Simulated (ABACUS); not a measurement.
LuC2:

```
Lu C
1.0
    -1.78296    1.78296    3.02895
     1.78296   -1.78296    3.02895
     1.78296    1.78296   -3.02895
Lu C
1 2
Direct
  0.00000 0.00000 0.00000
  0.39206 0.39206 0.00000
  0.60794 0.60794 0.00000
```

The cell comes from a database or a generator and needn't be the stable form of this composition.

```yaml
Program: ABACUS 3.10.1
Task: single point
Functional: PBE
Potentials_or_basis: PseudoDojo NC SR 0.4.1 PBE standard
Cutoff: 1361 eV
Density_cutoff: 5442 eV
Basis: plane waves
k_mesh: 10 × 10 × 10
Occupations: fermi-dirac, width 0.05 eV
Spin: no spin polarisation
```

On this cell: largest force 0.063 eV/Å; band gap on the k mesh none (metal or under the smearing width).

The same run follows on a disturbed copy (atoms moved at random, drawn with an rms of 0.05 Å):

```
Lu C
1.0
    -1.78296    1.78296    3.02895
     1.78296   -1.78296    3.02895
     1.78296    1.78296   -3.02895
Lu C
1 2
Direct
  0.99358 0.98960 0.98541
  0.38057 0.37623 0.98718
  0.59701 0.61683 0.00392
```

Task: What does the disturbed cell give?

Result: The energy (extrapolated to zero smearing) moves by +15.1 meV/atom; largest force 1.690 eV/Å; band gap on the k mesh none (metal or under the smearing width).

Forces in eV/Å, atoms in the order of the input:
```
Lu   0.284 -0.022 -0.278
C    0.295 -0.069  1.663
C   -0.579  0.091 -1.385
```

Caveats: there are fewer bands than atomic start orbitals, so a level may be missed at k points of high symmetry.

Of two timed runs behind this (PBE single point; inputs of 3 atoms), the shorter needed 36 s of wall time and the longer 3.5 min, on 4 MPI ranks of AMD EPYC 7B13 (Zen 3). Launch command: `OMP_NUM_THREADS=1 mpirun -np 4 abacus > log`. The hosts were shared with other jobs, which can slow a run.
